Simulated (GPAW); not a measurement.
Here is a GPAW 26.7.0 calculation.

Contents of run.py:

```python
from ase import Atoms
from ase.filters import FrechetCellFilter
from ase.io import write
from ase.optimize import BFGS
from gpaw import GPAW, PW

atoms = Atoms(['Ta', 'C'],
              cell=[[0.0, 2.223, 2.223],
                    [2.223, 0.0, 2.223],
                    [2.223, 2.223, 0.0]],
              scaled_positions=[[0.0, 0.0, 0.0],
                                [0.5, 0.5, 0.5]],
              pbc=True)

calc = GPAW(mode=PW(800),
            xc='PBE',
            kpts={'size': (10, 10, 10), 'gamma': True},
            occupations={'name': 'fermi-dirac', 'width': 0.05},
            nbands=19,
            convergence={'density': 1e-05, 'forces': 0.0001},
            maxiter=150,
            txt='gpaw.txt')
atoms.calc = calc
opt = BFGS(FrechetCellFilter(atoms), trajectory='relax.traj', logfile='-')
done = opt.run(fmax=0.02, steps=60)
calc.write('gs.gpw')
write('result.traj', atoms)
print('Converged:', done)
print('Cell:', atoms.cell.cellpar().round(4))
print('Volume:', round(atoms.get_volume(), 4))
print(atoms.get_scaled_positions().round(5))
```

Potentials or basis: GPAW PAW data sets (gpaw-data 1.2.1), pw.

Launch:

```console
$ OMP_NUM_THREADS=1 python run.py
```

**Question.** Predict the band gap on the k mesh.

**Answer.** None (metal or under the smearing width).

**Question.** Predict the relaxed cell.

**Answer.** a = 3.166 Å, b = 3.166 Å, c = 3.166 Å, α = 60.00°, β = 60.00°, γ = 60.00°.

Final structure:
```
CELL_PARAMETERS angstrom
0.00000 2.23866 2.23866
2.23866 0.00000 2.23866
2.23866 2.23866 0.00000
ATOMIC_POSITIONS crystal
Ta 0.00000 0.00000 0.00000
C 0.50000 0.50000 0.50000
```

Caveat: the real-space grid changes only in steps as the cell moves. The run has no spin-orbit coupling, so splittings on Ta are missing.

Timing: the PBE cell relaxation behind this (2 atoms in its input) took 59 s (wall time) on one thread of Arm Neoverse V1. The host was shared, so the time is rough.
